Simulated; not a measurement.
Write the native input for the program that does the following.

```
Task                : single point
Functional          : PBE
Potentials or basis : built-in PAW
Cutoff              : 420 eV (not typed: the program's choice for these potentials)
k mesh              : 10 × 10 × 10
Occupations         : gaussian, width 0.013 eV
Spin                : no spin polarisation
```

The system is SiC (Moissanite 3C).

```
Si C
1.0
     0.00000    2.17900    2.17900
     2.17900    0.00000    2.17900
     2.17900    2.17900    0.00000
Si C
1 1
Direct
  0.00000 0.00000 0.00000
  0.75000 0.75000 0.75000
```

The input as run:

input.yaml

```yaml
crystal:
  lattice:
    - [0.0, 2.179, 2.179]
    - [2.179, 0.0, 2.179]
    - [2.179, 2.179, 0.0]
  atoms:
    - { symbol: Si, position: [0.0, 0.0, 0.0] }
    - { symbol: C, position: [0.75, 0.75, 0.75] }
hamiltonian:
  xc: pbe
  pseudopotentials: { kind: paw }
kpoints:
  mp_grid: { grid: [10, 10, 10] }
scf:
  occupations: { method: gaussian, width: 0.013 }
output:
  forces: true
  stress: true
  eigenvalues: true
```

Potentials or basis: built-in PAW.

Command:

```bash
$ dft run input.yaml --threads 2 --pin off --max-ram 5632MiB --backend cpu --events-out ev --progress --plain --runs-dir out
```

Results of the run:

```yaml
Pressure: 3.3 GPa
Band_gap_on_the_k_mesh: 1.36 eV, indirect (least direct gap 4.55 eV)
```

It took 1.1 s on 2 threads of Intel(R) Xeon(R) Processor @ 2.70GHz (shared host), peak memory 0.29 GiB.
